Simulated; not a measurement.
# LaIn3 (Pm-3m): further runs

Runs on LaIn3. Level: PBEsol. Tasks: single point.

Program: an electronic-structure code. These are calculated values, not measurements. Logs are shortened: lines on timing, memory, paths and dates and some standing lists are left out, and cuts for length are marked.

### 1 The structure

Symmetry: Pm-3m, No. 221, cubic system. The conventional cell has a = 4.774 Å, b = 4.774 Å, c = 4.774 Å, α = 90.00°, β = 90.00°, γ = 90.00°. La (site symmetry m-3m) is surrounded by 12 In at 3.38 Å. Around In (site symmetry 4/mmm) lie 4 La at 3.38 Å and 8 In at 3.38 Å.

The cell comes from a database or a generator and needn't be the stable form of this composition.

### 2 Single point, PBEsol, 25.57 Å³/atom (volume scaled by 0.94)

File input.yaml:

```yaml
crystal:
  lattice:
    - [4.6765934444, 0.0, 0.0]
    - [0.0, 4.6765934444, 0.0]
    - [0.0, 0.0, 4.6765934444]
  atoms:
    - { symbol: La, position: [0.0, 0.0, 0.0] }
    - { symbol: In, position: [0.5, 0.5, 0.0] }
    - { symbol: In, position: [0.0, 0.5, 0.5] }
    - { symbol: In, position: [0.5, 0.0, 0.5] }
kpoints:
  mp_grid: { grid: [6, 6, 6] }
scf:
  occupations: { method: fermi_dirac, width: 0.05 }
hamiltonian:
  xc: pbesol
  pseudopotentials: { kind: all_electron, lapw: { basis_error: 0.001 } }
output:
  forces: true
  stress: true
  eigenvalues: true
```

Potentials or basis: all-electron LAPW, scalar-relativistic.

Launch:

```bash
> dft run input.yaml --threads 4 --pin off --max-ram 12288MiB --backend cpu --events-out ev --progress --plain --runs-dir out
```

The log of the run:

```text
Warning: RAYON_NUM_THREADS=4 ignored (pool sized by the plan → 4); use --threads N
LAPW: plane waves up to 6.708 Å⁻¹, error target 1.0e-3 eV per atom; small_component_spin mean_spin; In in spheres of 1.653 Å, 21 of its electrons in bands, Dirac shells []; La in spheres of 1.653 Å, 29 of its electrons in bands, Dirac shells [] (how accurate: hamiltonian.pseudopotentials.lapw.basis_error, Limitations)
Engine: dft, aarch64-unknown-linux-gnu
Pseudopotentials: kind: all_electron
Pseudopotential: La, LAPW, valence charge 29, lapw/all_electron/scalar/gaussian/La, Koelling and Harmon's equation, gaussian nucleus
Pseudopotential: In, LAPW, valence charge 21, lapw/all_electron/scalar/gaussian/In, Koelling and Harmon's equation, gaussian nucleus
Functional definition: PBEsol
  exchange = pbesol_x
  correlation = pbesol_c
Crystal: 4 atoms, lattice volume = 102.280 Å³
Basis set: ecut = 171.42380959092287 eV, 485 PW (Γ), exchange–correlation at level 2
Bands: 56, of which v1, the nominal top of the filled ones, is band 46 counted from 1 (45 counted from 0)
Symmetry: 48 space group operations
Space group: Pm-3m (ITA 221), of the structure as read, at distance tolerance 4.7e-5 Å
k-points: 20 of 216
Non-local potential: La, projectors of the file, none
Non-local potential: In, projectors of the file, none
Initial density: superposition of atomic densities (chi_scale 0.1, normalization cell, long waves kept (reshape's long-wave potential 0.00 eV rms))
Initial wavefunctions: plane waves of lowest kinetic energy (no species holds an atomic orbital)
Functional: x = pbesol(κ = 0.804, μ = 0.12345679012345678), c = pbesol(β = 0.046)
iter 1 solved again at ethr=1.37e-3 eV; its pass at ethr=1.00e-1 eV (dr2=1.26e0 eV) is discarded
SCF iter   1: F=—  HF=-710942.905486 eV  |F-HF|=—  |Δ(HF+E_count)|=         —  Δρ=1.71e-2  dr2=1.26e0  ethr=1.37e-3  ⟨swp⟩=2.0  Hψ=7103  notcnv=0
preconditioner: auto → Resta (q_TF=auto, 2.681 Å⁻¹)  ε∞=5.0  [insulator: Δε(μ)=0.187 eV  Ē_g=12.664 eV  σ=0.050 eV  W_gap=0.64  n_scr=26 (ndim 8)  ℏωp=25.4 eV  f_vac=0.000  D(μ)=1.44/eV (n_scr^D=6)  ε∞_Penn≈5.0]
iter 2 solved again at ethr=1.11e-4 eV; its pass at ethr=1.37e-3 eV (dr2=1.02e-1 eV) is discarded
SCF iter   2: F=—  HF=-710942.281950 eV  |F-HF|=—  |Δ(HF+E_count)|=   6.24e-1  Δρ=5.91e-3  dr2=1.02e-1  ethr=1.11e-4  ⟨swp⟩=2.0  Hψ=5880  notcnv=0
preconditioner: auto → Kerker (q_TF=auto, 2.681 Å⁻¹)  [metal: Δε(μ)=0.078 eV  Ē_g=14.065 eV  σ=0.050 eV  W_gap=0.35  n_scr=26 (ndim 8)  ℏωp=25.4 eV  f_vac=0.000  D(μ)=1.63/eV (n_scr^D=6)]
SCF iter   3: F=—  HF=-710942.235219 eV  |F-HF|=—  |Δ(HF+E_count)|=   4.67e-2  Δρ=4.91e-3  dr2=9.05e-2  ethr=1.11e-4  ⟨swp⟩=2.0  Hψ=3545  notcnv=0
SCF iter   4: F=—  HF=-710942.211393 eV  |F-HF|=—  |Δ(HF+E_count)|=         —  Δρ=2.47e-3  dr2=2.13e-2  ethr=9.84e-5  ⟨swp⟩=2.1  Hψ=3323  notcnv=0
the basis was enlarged: its passes take 124.2 KiB over the memory plan, 4 of 4 planned eigensolver slots
SCF iter   5: F=—  HF=-710942.205477 eV  |F-HF|=—  |Δ(HF+E_count)|=   5.92e-3  Δρ=6.99e-4  dr2=1.86e-3  ethr=2.32e-5  ⟨swp⟩=2.9  Hψ=3418  notcnv=0
SCF iter   6: F=—  HF=-710942.204910 eV  |F-HF|=—  |Δ(HF+E_count)|=   5.67e-4  Δρ=2.26e-4  dr2=1.02e-4  ethr=2.02e-6  ⟨swp⟩=2.8  Hψ=3411  notcnv=0
SCF iter   7: F=—  HF=-710942.204826 eV  |F-HF|=—  |Δ(HF+E_count)|=   8.41e-5  Δρ=1.31e-4  dr2=2.40e-5  ethr=1.11e-7  ⟨swp⟩=2.8  Hψ=3412  notcnv=0
SCF iter   8: F=—  HF=-710942.204832 eV  |F-HF|=—  |Δ(HF+E_count)|=   6.42e-6  Δρ=4.77e-5  dr2=7.18e-6  ethr=2.61e-8  ⟨swp⟩=2.5  Hψ=3402  notcnv=0
SCF iter   9: F=—  HF=-710942.204831 eV  |F-HF|=—  |Δ(HF+E_count)|=   1.13e-6  Δρ=1.85e-5  dr2=9.57e-7  ethr=7.81e-9  ⟨swp⟩=2.2  Hψ=3392  notcnv=0
SCF iter  10: F=-710942.204831 eV  HF=-710942.204831 eV  |F-HF|=1.63e-9  |Δ(HF+E_count)|=   3.06e-7  Δρ=5.74e-6  dr2=3.38e-8  ethr=1.04e-9  ⟨swp⟩=2.0  Hψ=3388  notcnv=0
SCF 1 converged in 10 iterations: F = -710942.204831 eV  dr2 = 3.38e-8
SCF converged after 10 iterations
Free energy (F): -710942.204831 eV
Harris-Foulkes:  -710942.204831 eV  (|F-HF|=1.63e-9)
Internal energy: -710942.189715 eV  (E = F + TS)
E sigma→0 (E₀):  -710942.197273 eV
Entropy (-TS):   -0.015116 eV (-3.779 meV/atom)
Fermi energy:    15.350389 eV
--- Per-component energies (eV) ---
  E_band       = -3862.053118
  E_kinetic    = 750411.880453
  E_xc         = -18302.035354
  E_electrostatic = -1443052.034814  (all electrons and nuclei)
  E_smearing   = -0.015116  (= −TS)
  E_closure    = 0.000000  (closes the sum)
  E_atoms      = -710925.879134  (free atoms, spherical and without spin; not in F)
  Σ components = -710942.204831   (vs F -710942.204831, Δ=0.00e0)
  Basis errors (estimates in eV, not in F): energy 1.9e-4 per atom: plane waves 1.7e-4 (8.4e-5 summed), levels above the bands 4.4e-28, relativity 1.4e-8, radial functions 2.5e-5, core shells 8.3e-10; eigenvalues (radial functions only) 1.4e-6; not estimated: angular momenta, meshes, grids; target (lapw.basis_error) 1.0e-3; muffin-tin radii In 1.653 Å, La 1.653 Å
--- Forces (eV/Å), atoms counted from 1 ---
  atom   1  La    -0.00000000     0.00000000     0.00000000
  atom   2  In     0.00000000    -0.00000000    -0.00000000
  atom   3  In     0.00000000     0.00000000     0.00000000
  atom   4  In     0.00000000    -0.00000000     0.00000000
  max |Σ_I F_I| component: 5.82e-31 eV/Å
--- Stress (GPa, compression-positive) ---
        1.207299       0.000000       0.000000
        0.000000       1.207299       0.000000
        0.000000       0.000000       1.207299
  P = ⅓ Tr σ = 1.2073 GPa (12.073 kbar)
--- Band table (eV; the first three rows and the last of 20) ---
  k-point 0: bands = ["-243.3722", "-177.0565", "-177.0565", "-177.0565", "-99.6268", "-99.6263", "-99.6263", "-81.1993", "-81.1993", "-81.1955", "-81.1955", "-81.1955", "-58.1662", "-58.1662", "-58.1662", "-58.1348", "-58.1348", "-58.1348", "-58.1345", "-58.1345", "-58.1345", "-16.9039", "-0.6887", "-0.6887", "-0.6887", "0.8972", "0.8972", "0.8972", "0.9103", "1.0638", "1.0638", "1.1867", "1.1867", "1.1867", "1.2879", "1.2879", "1.4253", "1.4536", "1.4536", "1.4536", "6.7088", "12.4507", "12.4507", "14.3665", "14.3665", "14.3665", "17.1073", "17.1073", "17.1073", "17.7264", "17.8002", "17.8002", "17.8002", "18.0114", "18.0114", "18.0114"]
  k-point 1: bands = ["-243.3722", "-177.0565", "-177.0565", "-177.0565", "-99.6267", "-99.6263", "-99.6263", "-81.1993", "-81.1993", "-81.1955", "-81.1955", "-81.1955", "-58.1662", "-58.1662", "-58.1661", "-58.1349", "-58.1348", "-58.1348", "-58.1345", "-58.1345", "-58.1345", "-16.9023", "-0.7601", "-0.7125", "-0.7125", "0.9051", "0.9394", "0.9394", "0.9458", "1.0820", "1.0873", "1.1789", "1.2155", "1.2155", "1.2736", "1.2883", "1.4074", "1.4161", "1.4161", "1.4536", "6.9635", "11.6039", "12.6124", "14.2995", "14.2995", "14.9651", "16.5155", "16.7984", "16.7984", "17.7157", "17.8100", "17.8100", "17.8240", "17.9797", "18.2249", "18.2249"]
  k-point 2: bands = ["-243.3722", "-177.0565", "-177.0565", "-177.0565", "-99.6267", "-99.6264", "-99.6263", "-81.1993", "-81.1993", "-81.1955", "-81.1955", "-81.1955", "-58.1661", "-58.1661", "-58.1660", "-58.1351", "-58.1348", "-58.1348", "-58.1346", "-58.1346", "-58.1345", "-16.8991", "-0.8926", "-0.7573", "-0.7573", "0.9224", "1.0277", "1.0454", "1.0454", "1.1167", "1.1459", "1.1617", "1.2276", "1.2747", "1.2747", "1.2877", "1.3159", "1.3159", "1.3614", "1.4536", "7.6753", "10.1741", "13.0950", "14.0989", "14.0989", "15.2373", "16.1237", "16.6810", "16.6810", "17.7032", "17.8169", "17.8169", "17.8635", "17.9239", "18.2084", "18.4755"]
  k-point 19: bands = ["-243.3722", "-177.0565", "-177.0565", "-177.0565", "-99.6264", "-99.6264", "-99.6264", "-81.1993", "-81.1993", "-81.1955", "-81.1955", "-81.1955", "-58.1707", "-58.1636", "-58.1636", "-58.1372", "-58.1372", "-58.1372", "-58.1324", "-58.1324", "-58.1324", "-16.8889", "-0.8006", "-0.8006", "-0.8006", "1.0142", "1.0142", "1.0142", "1.0201", "1.0757", "1.0757", "1.0757", "1.2268", "1.2268", "1.2268", "1.2357", "1.2357", "1.4224", "1.4224", "1.4224", "10.4613", "10.4613", "10.4613", "11.9395", "14.1749", "14.1749", "14.1749", "17.6554", "17.6554", "17.6554", "17.7301", "17.7301", "17.7301", "17.8744", "19.0223", "19.0223"]
```

Run time: 5.6 s. Hardware: 4 threads of Arm Neoverse V2, shared host; peak memory 0.46 GiB.

What came out:

```yaml
Free_energy: -710942.2048 eV
Pressure: 1.2 GPa
Band_gap_on_the_k_mesh: none (metal or under the smearing width)
```

### 3 Single point, PBEsol, 26.11 Å³/atom (volume scaled by 0.96)

Edit input.yaml of step 2 so:

```diff
@@ -2,5 +2,5 @@
   lattice:
-    - [4.6765934444, 0.0, 0.0]
-    - [0.0, 4.6765934444, 0.0]
-    - [0.0, 0.0, 4.6765934444]
+    - [4.7095282861, 0.0, 0.0]
+    - [0.0, 4.7095282861, 0.0]
+    - [0.0, 0.0, 4.7095282861]
   atoms:
```

Potentials or basis: all-electron LAPW, scalar-relativistic.

Launch:

```bash
> dft run input.yaml --threads 4 --pin off --max-ram 12288MiB --backend cpu --events-out ev --progress --plain --runs-dir out
```

Wall time 5.6 s (4 threads of Arm Neoverse V2, shared host); peak memory 0.46 GiB.

The run converged. Its results:

```yaml
Free_energy: -710942.2124 eV
Pressure: -0.1 GPa
Band_gap_on_the_k_mesh: none (metal or under the smearing width)
```

### 4 Single point, PBEsol, 26.66 Å³/atom (volume scaled by 0.98)

Edit input.yaml of step 3 so:

```diff
@@ -2,5 +2,5 @@
   lattice:
-    - [4.7095282861, 0.0, 0.0]
-    - [0.0, 4.7095282861, 0.0]
-    - [0.0, 0.0, 4.7095282861]
+    - [4.7420088179, 0.0, 0.0]
+    - [0.0, 4.7420088179, 0.0]
+    - [0.0, 0.0, 4.7420088179]
   atoms:
```

Launch:

```bash
> dft run input.yaml --threads 4 --pin off --max-ram 12288MiB --backend cpu --events-out ev --progress --plain --runs-dir out
```

It took 5.6 s on 4 threads of Arm Neoverse V2, shared host; peak memory 0.45 GiB.

Results (log left out):

```yaml
Free_energy: -710942.2038 eV
Pressure: -1.2 GPa
Band_gap_on_the_k_mesh: none (metal or under the smearing width)
```

### 5 Single point, PBEsol, 27.20 Å³/atom

Edit input.yaml of step 4 so:

```diff
@@ -2,5 +2,5 @@
   lattice:
-    - [4.7420088179, 0.0, 0.0]
-    - [0.0, 4.7420088179, 0.0]
-    - [0.0, 0.0, 4.7420088179]
+    - [4.77405039, 0.0, 0.0]
+    - [0.0, 4.77405039, 0.0]
+    - [0.0, 0.0, 4.77405039]
   atoms:
```

Launch:

```bash
> dft run input.yaml --threads 4 --pin off --max-ram 12288MiB --backend cpu --events-out ev --progress --plain --runs-dir out
```

It took 5.5 s on 4 threads of Arm Neoverse V2, shared host; peak memory 0.46 GiB.

Results (log left out):

| Property | Result |
| --- | --- |
| Free energy | -710942.1808 eV |
| Pressure | -2.2 GPa |
| Band gap on the k mesh | none (metal or under the smearing width) |

### 6 Single point, PBEsol, 27.75 Å³/atom (volume scaled by 1.02)

Edit input.yaml of step 5 so:

```diff
@@ -2,5 +2,5 @@
   lattice:
-    - [4.77405039, 0.0, 0.0]
-    - [0.0, 4.77405039, 0.0]
-    - [0.0, 0.0, 4.77405039]
+    - [4.8056675392, 0.0, 0.0]
+    - [0.0, 4.8056675392, 0.0]
+    - [0.0, 0.0, 4.8056675392]
   atoms:
```

Potentials or basis: all-electron LAPW, scalar-relativistic.

Launch:

```bash
> dft run input.yaml --threads 4 --pin off --max-ram 12288MiB --backend cpu --events-out ev --progress --plain --runs-dir out
```

Wall time 5.6 s (4 threads of Arm Neoverse V2, shared host); peak memory 0.46 GiB.

Results (log left out):

- Free energy: -710942.1448 eV
- Pressure: -3.1 GPa
- Band gap on the k mesh: none (metal or under the smearing width)

### 7 Single point, PBEsol, 28.29 Å³/atom (volume scaled by 1.04)

Edit input.yaml of step 6 so:

```diff
@@ -2,5 +2,5 @@
   lattice:
-    - [4.8056675392, 0.0, 0.0]
-    - [0.0, 4.8056675392, 0.0]
-    - [0.0, 0.0, 4.8056675392]
+    - [4.8368740469, 0.0, 0.0]
+    - [0.0, 4.8368740469, 0.0]
+    - [0.0, 0.0, 4.8368740469]
   atoms:
```

Launch:

```bash
> dft run input.yaml --threads 4 --pin off --max-ram 12288MiB --backend cpu --events-out ev --progress --plain --runs-dir out
```

It took 5.5 s on 4 threads of Arm Neoverse V2, shared host; peak memory 0.44 GiB.

It converged, with:

| Property | Result |
| --- | --- |
| Free energy | -710942.0975 eV |
| Pressure | -3.9 GPa |
| Band gap on the k mesh | none (metal or under the smearing width) |

### 8 Single point, PBEsol, 28.83 Å³/atom (volume scaled by 1.06)

Edit input.yaml of step 7 so:

```diff
@@ -2,5 +2,5 @@
   lattice:
-    - [4.8368740469, 0.0, 0.0]
-    - [0.0, 4.8368740469, 0.0]
-    - [0.0, 0.0, 4.8368740469]
+    - [4.8676829925, 0.0, 0.0]
+    - [0.0, 4.8676829925, 0.0]
+    - [0.0, 0.0, 4.8676829925]
   atoms:
```

Launch:

```bash
> dft run input.yaml --threads 4 --pin off --max-ram 12288MiB --backend cpu --events-out ev --progress --plain --runs-dir out
```

Run time: 5.5 s. Hardware: 4 threads of Arm Neoverse V2, shared host; peak memory 0.45 GiB.

Results (log left out):

```yaml
Free_energy: -710942.0400 eV
Pressure: -4.6 GPa
Band_gap_on_the_k_mesh: none (metal or under the smearing width)
```

### 9 For comparison

An earlier run on the cell as given: functional PBEsol; potentials or basis all-electron LAPW, scalar-relativistic; cutoff 163 eV (chosen from the basis error); basis error allowed 0.001 eV/atom; k mesh 6 × 6 × 6; occupations fermi-dirac, width 0.05 eV; no spin polarisation.

* Pressure: -2.2 GPa
* Band gap on the k mesh: none (metal or under the smearing width)
* Loewdin charges: La +0.17; In -0.05 e
